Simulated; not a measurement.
## A run on SiO2 that went wrong

Intended: SiO2, PBE, plane waves and PAW. The input:

```yaml
crystal:
  lattice:
    - [5.0605222284, 0.0, 0.0]
    - [-2.5302611142, 4.3825408062, 0.0]
    - [0.0, 0.0, 5.54135331]
  atoms:
    - { symbol: Si, position: [0.0, 0.5, 0.3333333333] }
    - { symbol: Si, position: [0.5, 0.5, 0.6666666667] }
    - { symbol: Si, position: [0.5, 0.0, 0.0] }
    - { symbol: O, position: [0.58278926, 0.79139463, 0.8333333333] }
    - { symbol: O, position: [0.79139463, 0.58278926, 0.5] }
    - { symbol: O, position: [0.79139463, 0.20860537, 0.1666666667] }
    - { symbol: O, position: [0.41721074, 0.20860537, 0.8333333333] }
    - { symbol: O, position: [0.20860537, 0.41721074, 0.5] }
    - { symbol: O, position: [0.20860537, 0.79139463, 0.1666666667] }
basis:
  ecutwfc: 420
kpoints:
  mp_grid: { grid: [6, 6, 4] }
hamiltonian:
  xc: pbe
  hubbard: { sites: [{ species: O, l: f, u_eff: 4.0 }] }
scf:
  occupations: { method: gaussian, width: 0.02 }
output:
  forces: true
  stress: true
  eigenvalues: true
```

Command:

```bash
dft run input.yaml --threads 2 --pin off --max-ram 5120MiB --backend cpu --events-out ev --progress --plain --runs-dir out
```

From the log:

```text
Error: inconsistent input (hamiltonian.hubbard.sites[].l, hamiltonian.hubbard.sites[].shell): the file of O doesn't list 4f, and it can't be added: PBE doesn't bind the shell 4f of the free atom, whose level lies at +1.15 eV. Type an atom or ion with it (hamiltonian.pseudopotentials.projection_atoms), take another file or name another shell
```

**Question.** Which fault does the input hold?
A. No spin polarisation on a magnet
B. A functional's name that the program doesn't know
C. A Hubbard U on a shell that the atom lacks
D. A key that the program doesn't know
E. An atom left out of the cell, with fixed occupations

**Answer.** C. The term needs an orbital to project on. The cure is the entry removed.

Mended input, as a difference:

```diff
 hamiltonian:
-  hubbard: { sites: [{ species: O, l: f, u_eff: 4.0 }] }
```

The mended run converges, with a gap on the mesh of 5.72 eV, a largest force of 0.248 eV/Å.

The mended run took 2.2 s on 2 threads of Intel(R) Xeon(R) 6975P-C (Granite Rapids) (shared host), peak memory 0.41 GiB.

This form isn't the usual stable structure of the compound.